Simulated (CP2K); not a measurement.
## CuI (Marshite) under changes of volume

One of the cells (27.859 Å³/atom); the others are scaled copies at fixed shape and fractional positions:

```
I Cu
1.0
     4.28719    0.00000    0.00000
     2.14359    3.71281    0.00000
     2.14359    1.23760    3.50047
I Cu
1 1
Direct
  0.00000 0.00000 0.00000
  0.75000 0.75000 0.75000
```

* Program: CP2K 2026.2
* Functional: LDA
* Potentials or basis: GTH_POTENTIALS I GTH-PADE-q7, Cu GTH-PADE-q11; TZVP-MOLOPT-PBE-GTH basis
* Density cutoff: 6123 eV
* k mesh: 8 × 8 × 8
* Occupations: fermi-dirac, width 0.0259 eV
* Spin: no spin polarisation

| volume (Å³/atom) | energy over the lowest point (meV/atom) | pressure (GPa) | gap on the mesh (eV) |
| --- | --- | --- | --- |
| 26.188 | 0.00 | -0.9 | 1.19 |
| 26.745 | 4.80 | -1.9 | 1.12 |
| 27.302 | 12.96 | -2.8 | 1.06 |
| 27.859 | ? | ? | ? |
| 28.417 | 37.61 | -4.2 | 0.94 |
| 28.974 | 53.44 | -4.8 | 0.89 |
| 29.531 | 71.20 | -5.4 | 0.84 |

Problem. What does the run at 27.859 Å³/atom give?

Solution. Energy over the lowest point 24.01 meV/atom; pressure -3.6 GPa; gap on the mesh 1.00 eV.

Worked out: A Birch-Murnaghan fit of order 3 (a polynomial in V^(-2/3)) to the other rows has its minimum at 25.77 Å³/atom, just outside them, with B0 = V·E''(V) = 56 GPa and B' = 5.1. It gives 24.00 meV/atom at 27.859 Å³/atom, against the run's 24.01, and -dE/dV = -3.6 GPa, against -3.6. A straight line through the other rows of the gap, of slope -2.91 eV per unit of ln V (its deformation potential), gives 1.00 eV, against the run's 1.00.

Energies are extrapolated to zero smearing.

Caveats: spin-orbit coupling is left out, which moves the levels of the heavy elements; the basis of atomic orbitals isn't converged, which shifts pressures, moduli and gaps.

Run times: 7 timed runs behind this (LDA single point; inputs of 2 atoms) took 21 to 30 s of wall time each (median 23 s), on 2 threads of Arm Neoverse V1. Launch command: `OMP_NUM_THREADS=2 cp2k.psmp -i cui_eos.inp -o cui_eos.out`. The hosts were shared with other jobs, which can slow a run.
